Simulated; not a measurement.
**LuBi under changes of volume**

One of the cells (29.848 Å³/atom); the others are scaled copies at fixed shape and fractional positions:

```
CELL_PARAMETERS angstrom
0.00000 3.10197 3.10197
3.10197 0.00000 3.10197
3.10197 3.10197 0.00000
ATOMIC_POSITIONS crystal
Bi 0.00000 0.00000 0.00000
Lu 0.50000 0.50000 0.50000
```

The cell comes from a database or a generator and needn't be the stable form of this composition.

| Quantity | Value |
| --- | --- |
| Program | unnamed code |
| Functional | PBE |
| Potentials or basis | all-electron LAPW, scalar-relativistic |
| Cutoff | 233 eV (chosen from the basis error) |
| Basis error allowed | 0.0005 eV/atom |
| k mesh | 8 × 8 × 8 |
| Occupations | fermi-dirac, width 0.05 eV |
| Spin | no spin polarisation |

```tsv
volume (Å³/atom)	energy over the lowest point (meV/atom)	pressure (GPa)
28.057	?	?
28.654	17.71	3.5
29.251	7.07	2.2
29.848	1.32	0.9
30.445	0.00	-0.2
31.042	2.67	-1.2
31.639	8.95	-2.1
```

**Question.** What does the run at 28.057 Å³/atom give?

**Answer.** Energy over the lowest point 33.77 meV/atom; pressure 5.1 GPa.

Worked out: A Birch-Murnaghan fit of order 3 (a polynomial in V^(-2/3)) to the other rows has its minimum at 30.34 Å³/atom with B0 = V·E''(V) = 55 GPa and B' = 4.2. It gives 33.78 meV/atom at 28.057 Å³/atom, against the run's 33.77, and -dE/dV = 5.1 GPa, against 5.1.

Energies are extrapolated to zero smearing.

Cost: 7 timed runs behind this (PBE single point; inputs of 2 atoms) needed 16 s of wall time each, on one thread of Arm Neoverse V1. Launch command: `dft run input.yaml --threads 1 --pin off --max-ram 3072MiB --backend cpu --events-out ev --progress --plain --runs-dir out`. The hosts were shared with other jobs. The program was a development build.
